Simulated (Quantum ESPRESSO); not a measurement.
NaTiO2:

```xyz
4
Lattice="1.5066 0.8698 5.3990 -1.5066 0.8698 5.3990 0.0000 -1.7397 5.3990" Properties=species:S:1:pos:R:3 pbc="T T T"
Ti    0.0000    0.0000    8.0986
Na    0.0000    0.0000    0.0000
O     0.0000    0.0000    3.8257
O     0.0000    0.0000   12.3714
```

The cell comes from a database or a generator and needn't be the stable form of this composition.

Base run:

| Property | Result |
| --- | --- |
| Program | Quantum ESPRESSO 7.5 |
| Functional | PBEsol |
| Potentials or basis | GBRV 1.5 PBEsol |
| Cutoff | 612 eV |
| Density cutoff | 4898 eV |
| k mesh | 8 × 8 × 8 |
| Occupations | fermi-dirac, width 0.05 eV |
| Spin | no spin polarisation |
| Hubbard terms | Ti d U = 3 eV |

Its results: band gap on the k mesh none (metal or under the smearing width); pressure -1.2 GPa; largest force 0.032 eV/Å.

After a change of settings the same cell gave: band gap on the k mesh none (metal or under the smearing width); pressure -0.5 GPa; largest force 0.060 eV/Å. Which change was it?
A. hubbard terms from Ti d U = 3 eV to Ti d U = 4 eV
B. hubbard terms from Ti d U = 3 eV to none
C. hubbard terms from Ti d U = 3 eV to Ti d U = 2 eV

A.

Caveats: an odd number of electrons without spin polarisation forces a metal; a magnetic or distorted state may lie lower; U without spin polarisation on a metal has little footing.

Timing: 8 timed runs behind this (inputs of 4 atoms) took 2.2 to 2.9 min of wall time each (median 2.8 min), on 2 MPI ranks of Arm Neoverse V2. The hosts were shared with other jobs.
